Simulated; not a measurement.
**MnN: how the free axis answers a strain**

MnN, F-43m, a = 4.202 Å. The structure is a Materials Project entry; whether it is the stable form wasn't checked. The program: PBEsol, PAW, 420 eV, Γ-centred 14×14×10 mesh on 4 atoms, Gaussian smearing 0.10 eV; no spin polarisation. Series: biaxial strain in the a-b plane, c and atoms relaxed; x is the strain in per cent. The axes a, b, c are those of the computed cell (2.972, 2.972, 4.202 Å), along [1 1 0], [-1 1 0], [0 0 1] of the cell named above. y is the change of c in per cent of 4.202 Å.

```tsv
x (%)	y (%)
-2.0	?
-1.0	1.53
0.0	0.00
1.0	-1.45
2.0	-2.85
```

Problem. Fit y = c1 x + c2 x² to the other rows, say what c1 measures, and predict the missing y.

Solution. Least squares on the rows shown. y = −1.493 x + 0.03455 x². With no stress along c, c1 = −2C12/C11 = -1.493. At −2 the volume would not change at all; a value this near to it means that the crystal resists a change of volume much more than one of shape. At x = -2.0 the fit asked for gives 3.12 %. The run gave 3.17 %, so the fit is 0.05 % too low, 0.83 % of the span of the series, against an rms of 0.005 % on the fitted rows. The row lies outside the fitted range. With a term in x³ added, a fit to the same known rows (none to spare) predicts 3.17 %, so most of the miss is curvature that the known rows already hold.

Wall times with 4 atoms in the input, where recorded: PBEsol single point, 9.6 s; PBEsol cell relaxation (4 runs), 2.4 to 3.1 min each. They ran on one thread (processor not recorded). The times give a sense of scale, and aren't a controlled comparison. The program was a development build.
